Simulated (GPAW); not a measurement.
# ScRu3 (P1) in GPAW: single point with PBE

Aim: the single point of ScRu3 with PBE.

All numbers are computed with GPAW 26.7.0; they aren't measurements. Logs are shortened: lines on timing, memory, paths and dates and some standing lists are left out, and cuts for length are marked. The log counts tension as positive stress, the text compression.

## Step 1: The cell of the first run

The typed cell holds 4 atoms: a = 3.938 Å, b = 3.938 Å, c = 3.938 Å, α = 90.00°, β = 90.00°, γ = 90.00°.

The cell comes from a database or a generator and needn't be the stable form of this composition.

## Step 2: Single point, PBE (atoms moved at random, drawn with an rms of 0.05 Å)

The input, run.py:

```python
from ase.dft.bandgap import bandgap
from ase.io import read, write
from ase.units import GPa
from gpaw import GPAW, PW

atoms = read('POSCAR')

calc = GPAW(mode=PW(600),
            xc='PBE',
            kpts={'size': (7, 7, 7), 'gamma': True},
            occupations={'name': 'fermi-dirac', 'width': 0.05},
            nbands=51,
            convergence={'density': 1e-05, 'energy': 1e-05},
            maxiter=150,
            txt='gpaw.txt')
atoms.calc = calc
energy = atoms.get_potential_energy()
forces = atoms.get_forces()
stress = atoms.get_stress()
calc.write('gs.gpw')
write('result.traj', atoms)
print(f'Energy: {energy:.6f} eV')
print('Forces (eV/A):')
print(forces.round(4))
print('Stress (GPa):', (stress / GPa).round(3))
print('Fermi level:', round(calc.get_fermi_level(), 4), 'eV')
print(f'Gap: {bandgap(calc)[0]:.4f} eV, direct: {bandgap(calc, direct=True)[0]:.4f} eV')
```

The input, POSCAR:

```
ScRu3
1.0
    3.9384370000      0.0000000000      0.0000000000
    0.0000000000      3.9384370000      0.0000000000
    0.0000000000      0.0000000000      3.9384370000
Ru Sc
3 1
Direct
    0.5035720000      0.4942510000     -0.0000480000
    0.5010020000      0.0022140000      0.5005980000
   -0.0068540000      0.4968940000      0.4866720000
   -0.0005020000      0.0014440000      0.0077600000
```

Potentials or basis: GPAW PAW data sets (gpaw-data 1.2.1), pw.

Started as:

```bash
$ OMP_NUM_THREADS=1 python run.py
```

gpaw.txt:

```text
__  _  _
 | _ |_)|_||  |
 |__||  | ||/\| - 26.7.0

Input parameters:
  mode=PW(ecut=600.0),
  convergence={'density': 1e-05, 'energy': 1e-05},
  kpts=MonkhorstPack(size=(7, 7, 7), gamma=True),
  maxiter=150,
  nbands=51,
  occupations=Occupations(name='fermi-dirac', width=0.05),
  xc=XC(name='PBE')

Diagonalizing LCAO Hamiltonian
Converting LCAO to pw mode
   .---------.
  /|   Ru    |
 * |         |
 | |         |
 | |  Ru    Ru
 | .---------.
 |/         /
 *---------Sc

Atoms  # Å, Bohr magnetons
|   | symbol |         x |        y |         z |    initial magnetic moments |
|---|--------|-----------|----------|-----------|-----------------------------|
| 0 |     Ru |  1.983287 | 1.946576 | -0.000189 | ( 0.0000,  0.0000,  0.0000) |
| 1 |     Ru |  1.973165 | 0.008720 |  1.971574 | ( 0.0000,  0.0000,  0.0000) |
| 2 |     Ru | -0.026994 | 1.956986 |  1.916727 | ( 0.0000,  0.0000,  0.0000) |
| 3 |     Sc | -0.001977 | 0.005687 |  0.030562 | ( 0.0000,  0.0000,  0.0000) |

Unit cell  # Å
| periodic |        x |        y |        z |  lengths |    angles |
|----------|----------|----------|----------|----------|-----------|
|      yes | 3.938437 | 0.000000 | 0.000000 | 3.938437 | 90.000000 |
|      yes | 0.000000 | 3.938437 | 0.000000 | 3.938437 | 90.000000 |
|      yes | 0.000000 | 0.000000 | 3.938437 | 3.938437 | 90.000000 |

Number of symmetries: 1
Symmetry operations  # r_c * U_cc + t_c -> r_c
|   | kind |            matrix            |
|---|------|------------------------------|
| 0 |  E   |  1, 0, 0,  0, 1, 0,  0, 0, 1 |

BZ-sampling:
  Number of BZ points: 343
  Number of IBZ points: 172

  Monkhorst-Pack size: [7, 7, 7]
  Monkhorst-Pack shift: [0, 0, 0]

K-points  # in reciprocal-cell coordinates
|     |                                coordinates |     weight |
|-----|--------------------------------------------|------------|
|   0 | (  0.00000000,   0.00000000,   0.00000000) | 0.00291545 |
|   1 | (  0.00000000,   0.00000000,   0.14285714) | 0.00583090 |
|   2 | (  0.00000000,   0.00000000,   0.28571429) | 0.00583090 |
|   3 | (  0.00000000,   0.00000000,   0.42857143) | 0.00583090 |
|   4 | (  0.00000000,   0.14285714,  -0.42857143) | 0.00583090 |
|   5 | (  0.00000000,   0.14285714,  -0.28571429) | 0.00583090 |
|   6 | (  0.00000000,   0.14285714,  -0.14285714) | 0.00583090 |
|   7 | (  0.00000000,   0.14285714,   0.00000000) | 0.00583090 |
|   8 | (  0.00000000,   0.14285714,   0.14285714) | 0.00583090 |
|   9 | (  0.00000000,   0.14285714,   0.28571429) | 0.00583090 |
| ... |                                            |            |
| 171 | (  0.42857143,   0.42857143,   0.42857143) | 0.00583090 |

Plane wave coefficients: 2052
Cutoff: 600.0 eV

Spin-components: 1 (collinear spins)
Bands:           51
Projectors:      24
Spin-degeneracy: 2
Datatype:        complex128

Parallelization:
  kpt:    1
  domain: 1
  band:   1

Density:
  Valence electrons: 59.0
  Components: 1
  Grid points: [24 24 24]
  Charge: 0.0  # |e|

Potential:
  Grid points: [24 24 24]

species:
  Ru:
    name:    Ruthenium
    Z:       44.0
    valence: 16
    core:    28
    charge:  0.0  # [|e|]
    compensation charges:
      type: gauss
      rc: 0.39  # [Å]
      lmax: 2
    cutoffs:
      filter: 2.16  # [Å]
      core: 1.30  # [Å]
    projectors
    | kind |    occ | energy [eV] | rcut [Å] |
    |------|--------|-------------|----------|
    |   4s |  2.000 |     -76.316 |    1.281 |
    |   5s |  1.000 |      -4.236 |    1.281 |
    |   4p |  6.000 |     -46.423 |    1.286 |
    |   5p |  0.000 |      -0.913 |    1.286 |
    |   4d |  7.000 |      -5.203 |    1.254 |
    |    d |        |      22.008 |    1.254 |

    Using partial waves for Ru as LCAO basis

  Sc:
    name:    Scandium
    Z:       21.0
    valence: 11
    core:    10
    charge:  0.0  # [|e|]
    compensation charges:
      type: gauss
      rc: 0.39  # [Å]
      lmax: 2
    cutoffs:
      filter: 2.14  # [Å]
      core: 1.08  # [Å]
    projectors
    | kind |    occ | energy [eV] | rcut [Å] |
    |------|--------|-------------|----------|
    |   3s |  2.000 |     -55.031 |    1.228 |
    |   4s |  2.000 |      -4.183 |    1.228 |
    |   3p |  6.000 |     -33.625 |    1.281 |
    |   4p |  0.000 |      -1.467 |    1.281 |
    |   3d |  1.000 |      -3.233 |    1.196 |
    |    d |        |      23.979 |    1.196 |

    Using partial waves for Sc as LCAO basis

Reference energy: -390524.258069  # eV

eigensolver:
  PPCG
  Converge bands: occupied
  niter=2

density mixing:
  MSR1-Mixer
  Pratt-step length: 0.05
  Maximum mixing coefficient: 0.75
  Old densities: 10
  SVD Regularization: 0.005
  Good broyden scale: 1.0
  Trust region scale: 1.0
  Backstep threshold: 4.0
  History deletion threshold: 6.0
  Fourier metric: weight=20.0, sigma=0.015

occupation numbers:
  Fermi-Dirac:
    width: 0.0500  # eV

poisson solver:
  ecut: 4800.0  # eV

xc functional:
  name: PBE with 2 nearest neighbor stencil

convergence criteria:
- Maximum integral of absolute [dens]ity change: 1e-05 electrons / valence electron
- Maximum [total energy] change in last 3 cyles: 1e-05 eV / valence electron
- Maximum integral of absolute [eigenst]ate change: 4e-08 eV^2 / valence electron
maximum number of iterations: 150

SCF iterations
|iter     | |      energy | eigst |  dens |
|---------|-|-------------|-------|-------|
|iter:   1| |  -36.723786 | +0.49 |       |
|iter:   2| |  -35.210799 | -1.30 | -0.97 |
|iter:   3| |  -33.366867 | -1.25 | -1.10 |
|iter:   4| |  -33.121861 | -1.72 | -1.52 |
|iter:   5| |  -33.131020 | -2.98 | -2.04 |
|iter:   6| |  -33.125046 | -3.27 | -2.12 |
|iter:   7| |  -33.121040 | -3.50 | -2.23 |
|iter:   8| |  -33.121245 | -4.79 | -3.15 |
|iter:   9| |  -33.121077c| -5.32 | -3.13 |
|iter:  10| |  -33.121080c| -6.23 | -3.66 |
|iter:  11| |  -33.121084c| -6.82 | -4.11 |
|iter:  12| |  -33.121084c| -7.84c| -4.62 |
|iter:  13| |  -33.121085c| -8.22c| -5.22c|

Converged in 13 steps
Energy contributions relative to reference atoms: (reference = -390524.258069)

Energy contributions:
  Kinetic:         -11.839113
  Coulomb:           2.390993
  Zero:             -0.463322
  External:          0.000000
  Xc:              -23.174208
  Entropy:          -0.070870
  Spinorbit:         0.000000
  ----------------------------
  Free energy:     -33.156520
  Extrapolated:    -33.121085

dipole moment: (23.798790, -24.040868, 3.568144)  # |e|*Ang

Fermi level: 10.725
Eigenvalues  # (at kpt = [0.000, 0.000, 0.000])
| band index |      eig [eV] | occ [0-2] |
|------------|---------------|-----------|
|          0 |       -61.490 |     2.000 |
|        ... |               |           |
|         18 |         6.235 |     2.000 |
|         19 |         6.243 |     2.000 |
|         20 |         6.552 |     2.000 |
|         21 |         6.558 |     2.000 |
|         22 |         6.562 |     2.000 |
|         23 |         9.661 |     2.000 |
[... 8 lines left out ...]
|         32 |        14.620 |     0.000 |
|         33 |        14.672 |     0.000 |
|        ... |               |           |
|         50 |        31.590 |     0.000 |

No gap
No difference between direct/indirect transitions

Forces  # eV/Ang
|        x |        y |        z |
|----------|----------|----------|
| -0.13199 |  0.17755 | -0.11392 |  # Ru   0
| -0.08145 | -0.07326 |  0.18535 |  # Ru   1
|  0.06938 |  0.13139 |  0.43735 |  # Ru   2
|  0.14409 | -0.23566 | -0.50865 |  # Sc   3

Stress tensor  # eV/Ang^3
|         x |         y |         z |
|-----------|-----------|-----------|
|  0.011607 | -0.000074 | -0.000254 |
| -0.000074 |  0.009997 | -0.000281 |
| -0.000254 | -0.000281 |  0.012300 |

# Writing to gs.gpw (mode='')
```

Wall time 4.3 min (1 thread of INTEL XEON PLATINUM 8581C at 2.30GHz (Emerald Rapids), shared host); peak memory 0.53 GiB.

Results:

```
Free energy            : -33.1565 eV
Pressure               : -1.8 GPa
Largest force          : 0.579 eV/Å
Band gap on the k mesh : none (metal or under the smearing width)
```

Forces on the atoms (eV/Å):
```
Ru  -0.132  0.178 -0.114
Ru  -0.081 -0.073  0.185
Ru   0.069  0.131  0.437
Sc   0.144 -0.236 -0.509
```
